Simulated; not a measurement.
Sn2Pt, 3 atoms in the cell. It takes space group Fm-3m (No. 225, cubic). Conventional cell: a = 6.425 Å, b = 6.425 Å, c = 6.425 Å, α = 90.00°, β = 90.00°, γ = 90.00°. Pt (site symmetry m-3m) has 8 Sn at 2.78 Å as nearest neighbours. Sn (site symmetry -43m) has 4 Pt at 2.78 Å as nearest neighbours. 

- Program: an electronic-structure code
- Task: relaxation of cell and atoms
- Functional: PBEsol
- Potentials or basis: built-in PAW
- Cutoff: 420 eV (not typed: the program's choice for these potentials)
- k mesh: 7 × 7 × 7
- Occupations: fermi-dirac, width 0.05 eV
- Spin: no spin polarisation
- Target pressure: 10 GPa
- Target pressure (GPa): 10

Potentials or basis: built-in PAW.

The run is started by

```bash
$ dft run input.yaml --threads 2 --pin off --max-ram 5632MiB --backend cpu --events-out ev --progress --plain --runs-dir out
```

Hardware: 2 threads of Intel(R) Xeon(R) 6975P-C (Granite Rapids), on a shared host.

How long does it take, and how much memory?

It took 3.7 s on 2 threads of Intel(R) Xeon(R) 6975P-C (Granite Rapids), on a shared host, peak memory 0.43 GiB. Counts: scf iterations 33, plane waves 1243, k points 20, bands 28, ion steps 6.
